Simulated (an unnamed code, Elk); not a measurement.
**Deep levels in Ag**

```
Ag
1.0
     0.00000    2.04310    2.04310
     2.04310    0.00000    2.04310
     2.04310    2.04310    0.00000
Ag
1
Direct
  0.00000 0.00000 0.00000
```

The cell is COD entry 9008459, as deposited and not checked against the literature; nothing was relaxed.

Theory: Elk 11.2.3 with local patches, DFT, PBE, all-electron APW+lo, Dirac cores, scalar-relativistic bands.

Sampling and basis: a Γ-centred 14×14×14 k mesh, Fermi–Dirac smearing of 0.0816 eV, R·Kmax = 8 on the mean sphere radius, lmax = 10, no spin polarisation; the unnamed code's LAPW agrees with Elk's plain run of this crystal in finding no gap (where the two part, Elk's levels and gaps are left out).

Levels are Kohn–Sham eigenvalues in eV below the Fermi level. Cores are solved by the Dirac equation on point nuclei, without Breit or QED terms; the bands are scalar-relativistic. These are initial-state values: measured binding energies are usually larger (except deep s levels of the heaviest atoms), while splittings and shifts carry over better.

Ag (sphere radius 2.52 bohr, 45.80 e inside): 1s 25313.2, 2s 3723.7, 2p1/2 3460.1, 2p3/2 3284.8, 3s 680.28, 3p1/2 575.45, 3p3/2 544.50, 3d3/2 358.99, 3d5/2 352.76

What are the spin–orbit splittings of the core shells of Ag?

2p 175.3 eV, 3p 31.0 eV, 3d 6.2 eV.

Shifts from these values (positive: deeper below the Fermi level) under changes of the run:

```csv
change,Ag 1s (eV),Ag 3d5/2 (eV)
volume scaled by 0.9405,+0.14,+0.16
functional revPBE,?,-0.02
volume scaled by 1.06,-0.11,-0.13
functional LDA,?,+0.16
volume scaled by 0.97,+0.07,+0.08
volume scaled by 1.03,-0.06,-0.07
volume scaled by 0.94,+0.14,+0.16
volume scaled by 0.98,+0.04,+0.05
volume scaled by 1.01,-0.02,-0.02
volume scaled by 1.04,-0.08,-0.09
volume scaled by 0.96,+0.09,+0.10
volume scaled by 0.99,+0.02,+0.02
volume scaled by 1.02,-0.04,-0.05
```

What belongs in the row "functional LDA", column "Ag 1s (eV)"?

-31.67.

Give the missing entry: row "functional revPBE", column "Ag 1s (eV)".

+1.08.

Wall times: unnamed code, 9.8 s, on one thread of Arm Neoverse processors (where recorded). Some hosts were shared, so the times are rough. The unnamed code was a development build.
